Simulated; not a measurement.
An input and the part of its output that reports the observables at the nuclei.

The cell is a computed structure from the Materials Project (it need not be an observed phase), taken as it stands.

```yaml
crystal:
  lattice:
    - [1.796194325, -4.671664295, 0.0]
    - [1.796194325, 4.671664295, 0.0]
    - [0.0, 0.0, 9.666436]
  atoms:
    - { symbol: Ti, position: [0.31546259, 0.68453741, 0.25] }
    - { symbol: Ti, position: [0.68453741, 0.31546259, 0.75] }
    - { symbol: Al, position: [0.35944055, 0.64055945, 0.94419466] }
    - { symbol: Al, position: [0.64055945, 0.35944055, 0.05580534] }
    - { symbol: Al, position: [0.35944055, 0.64055945, 0.55580534] }
    - { symbol: Al, position: [0.64055945, 0.35944055, 0.44419466] }
    - { symbol: O, position: [0.18749833, 0.81250167, 0.06625613] }
    - { symbol: O, position: [0.81250167, 0.18749833, 0.93374387] }
    - { symbol: O, position: [0.81250167, 0.18749833, 0.56625613] }
    - { symbol: O, position: [0.18749833, 0.81250167, 0.43374387] }
    - { symbol: O, position: [0.45563447, 0.54436553, 0.11670872] }
    - { symbol: O, position: [0.54436553, 0.45563447, 0.88329128] }
    - { symbol: O, position: [0.73477262, 0.26522738, 0.25] }
    - { symbol: O, position: [0.26522738, 0.73477262, 0.75] }
    - { symbol: O, position: [0.45563447, 0.54436553, 0.38329128] }
    - { symbol: O, position: [0.54436553, 0.45563447, 0.61670872] }
kpoints:
  mp_grid: { grid: [6, 6, 2] }
scf:
  occupations: { method: fermi_dirac, width: 0.02 }
hamiltonian:
  xc: pbe
  pseudopotentials: { kind: paw }
output:
  forces: true
  stress: true
  populations: true
  efg:
    quadrupole_moments_barn: { Ti: 0.247, Al: 0.1466, O: -0.02558 }
    contact_densities: true
  write_density: true
  write_potential: true
  elf: true
  volumetric_format: npy
```

```sh
dft run input.yaml --threads 1 --pin off --max-ram 2560MiB --backend cpu --events-out ev --progress --plain --runs-dir out
```

Of the output, the block on the nuclei alone is shown; the set-up, the SCF iterations, energies, forces and stress are cut. One atom of each set with nearly equal values is shown.

```
--- PAW observables at the nuclei: V_zz in 10²¹ V/m², potentials from the cell's mean, atoms counted from 1 ---
  atom   1  Ti V_zz =    +1.996116   η = 0.5128   by run symmetry: allowed   C_q = +11.9217 MHz
            electrostatic potential = -2526.167701 V   contact ρ = 56792.799780 e/Å³
  atom   3  Al V_zz =    +1.885864   η = 0.6321   by run symmetry: allowed   C_q = +6.6850 MHz
            electrostatic potential = -1229.886697 V   contact ρ = 10078.377076 e/Å³
  atom   7  O  V_zz =    +2.025700   η = 0.3060   by run symmetry: allowed   C_q = -1.2529 MHz
            electrostatic potential = -623.974920 V   contact ρ = 2155.004028 e/Å³
  atom  11  O  V_zz =    +1.508290   η = 0.0842   by run symmetry: allowed   C_q = -0.9329 MHz
            electrostatic potential = -623.911790 V   contact ρ = 2156.039399 e/Å³
  atom  13  O  V_zz =    -2.254022   η = 0.5739   by run symmetry: allowed   C_q = +1.3942 MHz
            electrostatic potential = -623.115114 V   contact ρ = 2156.386992 e/Å³
```

Hardware: 1 thread of AMD EPYC 7R43 64-Core Processor (Zen 3) (x86_64; 44 cores open to the job, memory cap 2.5 GiB, no GPU), a shared host with a load of 0.3 a core. Wall time 22 s, CPU time 22 s, peak memory 0.65 GiB.

At this cell the PBE pressure is 6 GPa, so with PBE the cell would grow if it were relaxed. The entry's cell may itself be off. The largest force is 0.3 eV/Å, so the atoms aren't at the calculated equilibrium and relaxing them would move these values.
